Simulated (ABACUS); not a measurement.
TiCo3:

```
CELL_PARAMETERS angstrom
3.57100 0.00000 0.00000
0.00000 3.57100 0.00000
0.00000 0.00000 3.57100
ATOMIC_POSITIONS crystal
Co 0.50000 0.50000 0.00000
Co 0.50000 0.00000 0.50000
Co 0.00000 0.50000 0.50000
Ti 0.00000 0.00000 0.00000
```

Base run:

```yaml
Program: ABACUS 3.10.1
Functional: PBE
Potentials_or_basis: PseudoDojo NC SR 0.4.1 PBE standard
Cutoff: 1361 eV
Density_cutoff: 5442 eV
Basis: DZP LCAO (the cutoffs set its grid)
k_mesh: 5 × 5 × 5
Occupations: fermi-dirac, width 0.05 eV
Spin: collinear spin, antiferromagnetic start
Starting_moments: "[2.0, -2.0, 2.0, -1.0] μB"
```

Its results: band gap on the k mesh none (metal or under the smearing width); pressure 1.4 GPa; net moment 0.42 μB per cell; site moments Co +0.18; Ti -0.10 μB.

**Question.** The run is repeated on the same cell with these changes: spin from collinear spin, antiferromagnetic start to collinear spin, ferrimagnetic start; moments at the start from [2.0, -2.0, 2.0, -1.0] to [2.0, -1.0, 2.0, -0.5]. What comes out?

**Answer.** Band gap on the k mesh none (metal or under the smearing width); pressure 6.2 GPa; net moment 2.39 μB per cell; site moments Co +1.02; Ti -0.67 μB.

Caveats: the atomic orbitals were generated for these runs and aren't a published set; the basis of atomic orbitals isn't converged, which shifts pressures, moduli and gaps.

Of two timed runs behind this (PBE single point; inputs of 4 atoms), the shorter needed 86 s of wall time and the longer 1.9 min, on 4 MPI ranks of Intel Xeon Platinum 8375C (Ice Lake). Launch command: `OMP_NUM_THREADS=1 mpirun -np 4 abacus > log`. The hosts were shared with other jobs, which can slow a run.
